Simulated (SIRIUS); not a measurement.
TiS under changes of volume

One of the cells (15.167 Å³/atom); the others are scaled copies at fixed shape and fractional positions:

```
Ti S
1.0
     3.28881    0.00000    0.00000
    -1.64440    2.84819    0.00000
     0.00000    0.00000    3.23837
Ti S
1 1
Direct
  0.66667 0.33333 0.00000
  0.00000 0.00000 0.50000
```

The cell comes from a database or a generator and needn't be the stable form of this composition.

| Item | Value |
| --- | --- |
| Program | SIRIUS 7.12.0 |
| Functional | PBEsol |
| Potentials or basis | PseudoDojo 0.4.1 PBEsol standard (scalar relativistic) |
| Cutoff | 1152 eV |
| Density cutoff | 4606 eV |
| k mesh | 9 × 9 × 8 |
| Occupations | fermi-dirac, width 0.05 eV |
| Spin | no spin polarisation |

```tsv
volume (Å³/atom)	energy over the lowest point (meV/atom)	pressure (GPa)
13.978	4.13	4.0
14.275	0.00	0.5
14.572	?	?
15.167	22.51	-8.1
15.465	39.67	-10.4
15.762	60.82	-12.4
```

Task: What does the run at 14.572 Å³/atom give?

Result: Energy over the lowest point 2.12 meV/atom; pressure -2.7 GPa.

Worked out: A Birch-Murnaghan fit of order 3 (a polynomial in V^(-2/3)) to the other rows has its minimum at 14.32 Å³/atom with B0 = V·E''(V) = 159 GPa and B' = 4.4 at fixed shape and positions, which overstates the stiffness. It gives 2.11 meV/atom at 14.572 Å³/atom, against the run's 2.12, and -dE/dV = -2.7 GPa, against -2.7.

Energies are extrapolated to zero smearing.

Cost: 6 timed runs behind this (PBEsol single point; inputs of 2 atoms) took 53 to 62 s of wall time each (median 59 s), on one thread of Intel Xeon Platinum 8259CL (Skylake/Cascade Lake). The hosts were shared with other jobs, which can slow a run.
